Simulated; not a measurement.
Theory: DFT, PBE, PAW with the program's default frozen-core files, scalar-relativistic.

Fixed geometries (conventional cell, sites, source; prototypes and MP cells may be hypothetical) and settings:

Ca2AsI: R-3m, a = 4.40 Å, b = 4.40 Å, c = 22.29 Å, α = 90.00°, β = 90.00°, γ = 120.00°; Ca 6c (0.333 0.667 0.898), As 3b (0.667 0.333 0.833), I 3a (0.000 0.000 0.000); COD 1538039, reported; 8×8×8 k mesh, smearing 0.01 eV, no spin
NaI: F-43m, a = 7.16 Å, b = 7.16 Å, c = 7.16 Å, α = 90.00°, β = 90.00°, γ = 90.00°; Na 4a (0.000 0.000 0.000), I 4d (0.250 0.250 0.750); zincblende type, relaxed by us; 10×10×10 k mesh, smearing 0.05 eV, no spin
AgI: F-43m, a = 6.47 Å, b = 6.47 Å, c = 6.47 Å, α = 90.00°, β = 90.00°, γ = 90.00°; Ag 4a (0.000 0.000 0.000), I 4c (0.250 0.250 0.250); COD 9008829, reported, may be off; 7×7×7 k mesh, smearing 0.01 eV, no spin
CuI: F-43m, a = 6.06 Å, b = 6.06 Å, c = 6.06 Å, α = 90.00°, β = 90.00°, γ = 90.00°; Cu 4c (0.250 0.250 0.250), I 4a (0.000 0.000 0.000); COD 9004456, reported, may be off; 9×9×9 k mesh, smearing 0.03 eV, no spin

Semilocal functionals give too small gaps and can close them; gaps under 0.4 eV may also close off the mesh.

Spin–orbit coupling is left out, though it moves levels of the heavy atoms by tenths of an eV or more.

The table gives the Bader charge on I.

| compound | charge | gap |
| --- | --- | --- |
| Ca2AsI (R-3m) | -0.85 e | 1.55 eV |
| NaI (F-43m) | -0.84 e | 3.77 eV |
| AgI (F-43m) | ? | 1.34 eV |
| CuI (F-43m) | ? | 1.12 eV |

**Question.** What belongs in the row "CuI (F-43m)", column "charge"?

**Answer.** -0.31 e.

**Question.** Give the missing entry: row "AgI (F-43m)", column "charge".

**Answer.** -0.26 e.

Time and hardware: 4 timed runs behind this (inputs of 2 to 4 atoms) needed 20 to 30 s of wall time each, on one thread of Arm Neoverse V2 or Intel Xeon Platinum 8259CL (Skylake/Cascade Lake), where recorded. Launch command of the longest: `dft run input.yaml --threads 1 --pin off --max-ram 2048MiB --backend cpu --events-out ev --progress --plain --runs-dir out`. Some hosts were shared with other jobs. The program was a development build.
